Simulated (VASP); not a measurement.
ZnCdSe2:

```xyz
4
Lattice="4.1505 0.0000 0.0000 0.0000 4.1505 0.0000 0.0000 0.0000 5.9620" Properties=species:S:1:pos:R:3 pbc="T T T"
Cd    0.0000    0.0000    0.0000
Se    2.0752    0.0000    1.6331
Se    0.0000    2.0752    4.3289
Zn    2.0752    2.0752    2.9810
```

The cell comes from a database or a generator and needn't be the stable form of this composition.

- Program: VASP 6.6.1
- Task: single point
- Functional: PBE
- Potentials or basis: VASP PAW PBE potentials, release 64 (Cd, Se, Zn)
- Cutoff: 520 eV
- k mesh: 7 × 7 × 5
- Occupations: fermi-dirac, width 0.05 eV
- Spin: no spin polarisation

On this cell: pressure 2.0 GPa; largest force 0.018 eV/Å; band gap on the k mesh 0.78 eV, direct.

The same run follows on a disturbed copy (atoms moved at random, drawn with an rms of 0.05 Å):

```
Cd Se Zn
1.0
     4.15045    0.00000    0.00000
     0.00000    4.15045    0.00000
     0.00000    0.00000    5.96197
Cd Se Zn
1 2 1
Direct
  0.99320 0.99263 0.99093
  0.50635 0.99531 0.27202
  0.99490 0.50047 0.72367
  0.50873 0.50576 0.50042
```

**Question.** What changes?

**Answer.** The energy moves by +7.9 meV/atom; pressure 2.1 GPa; largest force 0.426 eV/Å; band gap on the k mesh 0.77 eV, direct.

Forces on the atoms (eV/Å):
```
Cd   0.210  0.164  0.320
Se  -0.293  0.238 -0.099
Se   0.370 -0.209 -0.029
Zn  -0.287 -0.194 -0.192
```

Stress tensor (GPa, compression positive):
```
 1.82 -0.03  0.07
-0.03  2.41  0.01
 0.07  0.01  2.14
```

Cost: of two timed runs behind this (PBE single point; inputs of 4 atoms), the shorter needed 44 s of wall time and the longer 3.5 min, on one MPI rank of Intel Xeon 6975P-C (Granite Rapids). Launch command: `mpirun -np 1 vasp_std > vasp.out`. The hosts were shared with other jobs.
